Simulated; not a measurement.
# SnS, space group Cmcm: an all-electron LAPW single point

Program: the DFT code, driven from Python.

Interactive session:
```pycon
>>> import dft
>>> from ase import Atoms
>>> from ase.io import write
>>> import numpy as np
>>> vectors = np.array([
...     [2.074, -5.74, 0.0],
...     [2.074, 5.74, 0.0],
...     [0.0, 0.0, 4.177],
... ])
>>> crystal = (
...     dft.Lattice.of(vectors)
...     .atom("Sn", [0.88, 0.12, 0.25])
...     .atom("Sn", [0.12, 0.88, 0.75])
...     .atom("S", [0.651, 0.349, 0.25])
...     .atom("S", [0.349, 0.651, 0.75])
... )
>>> crystal.resolved().tree()["lattice"]
((2.074, -5.74, 0.0), (2.074, 5.74, 0.0), (0.0, 0.0, 4.177))
>>> calculation = (
...     crystal.calculation()
...     .functional("pbesol")
...     .kpoints(length=10)
...     .occupations("fermi_dirac", width=0.02)
...     .scf(max_iterations=100, algorithm="density_mixing")
...     .pseudopotentials("all_electron", lapw=True)
... )
>>> outcome = calculation.run()
>>> report = outcome.report
>>> report["converged"], report["free_energy_ev"]
(True, -357722.74424190784)
>>> report["n_kpoints"], report["n_symmetry_ops"], report["n_pw"]
(8, 8, 965)
>>> [(site.symbol, site.position_frac.round(4).tolist()) for site in outcome.lattice.sites]
[(<Element.SN: 'Sn'>, [0.88, 0.12, 0.25]), (<Element.SN: 'Sn'>, [0.12, 0.88, 0.75]), (<Element.S: 'S'>, [0.651, 0.349, 0.25]), (<Element.S: 'S'>, [0.349, 0.651, 0.75])]
>>> print("%-22s %14.5f eV" % ("F = E - TS", report["free_energy_ev"]))
F = E - TS              -357722.74424 eV
>>> print("%-22s %14.5f eV" % ("E", report["internal_energy_ev"]))
E                       -357722.74424 eV
>>> print("%-22s %14.5f eV" % ("Harris-Foulkes", report["harris_foulkes_ev"]))
Harris-Foulkes          -357722.74424 eV
>>> print("%-22s %14.5f eV" % ("Fermi level", report["fermi_energy_ev"]))
Fermi level                  10.12842 eV
>>> image = Atoms([s.symbol for s in outcome.lattice.sites], positions=[s.position_ang for s in outcome.lattice.sites], cell=outcome.lattice.cell_ang, pbc=True)
>>> write("final.extxyz", image)
>>> errors = report["lapw_basis_errors"]
>>> print(f"estimated basis error {1000 * errors['total_ev_per_atom']:.3f} meV/atom, target {1000 * errors['basis_error_target_ev_per_atom']:.3f}")
estimated basis error 0.126 meV/atom, target 0.250
>>> for sphere in errors["spheres"]:
...     print(f"  {sphere['species']:2s} muffin-tin radius {sphere['muffin_tin_radius_ang']:.3f} A, core shells {sphere['core_shells']}")
...
  S  muffin-tin radius 1.154 A, core shells 1
  Sn muffin-tin radius 1.475 A, core shells 6
```

`final.extxyz`, as written:
```text
4
Lattice="2.074 -5.74 0.0 2.074 5.74 0.0 0.0 0.0 4.177" Properties=species:S:1:pos:R:3 pbc="T T T"
Sn       2.07400000      -4.36240000       1.04425000
Sn       2.07400000       4.36240000       3.13275000
S        2.07400000      -1.73348000       1.04425000
S        2.07400000       1.73348000       3.13275000
```

Caveats:
- These settings explore the input space; cutoff and mesh may be short of convergence.
- Energy and stress may still move on a finer k-point mesh.
- An absolute Fermi energy rests on an arbitrary zero of the periodic potential and has no direct meaning.
- Of the deposited cell: it was measured well above room temperature.
- This is a high-temperature or high-pressure form, not the ambient phase.
- In a crystal with a gap the Fermi level's place inside it depends on smearing and mesh.
- The structure is a deposited one; some such entries were measured under pressure or heat, so a shift against it needn't be the functional's error alone.
- Finished in 9.9 s on 1 thread of Arm Neoverse V1, on a shared host, peak memory 0.44 GiB.
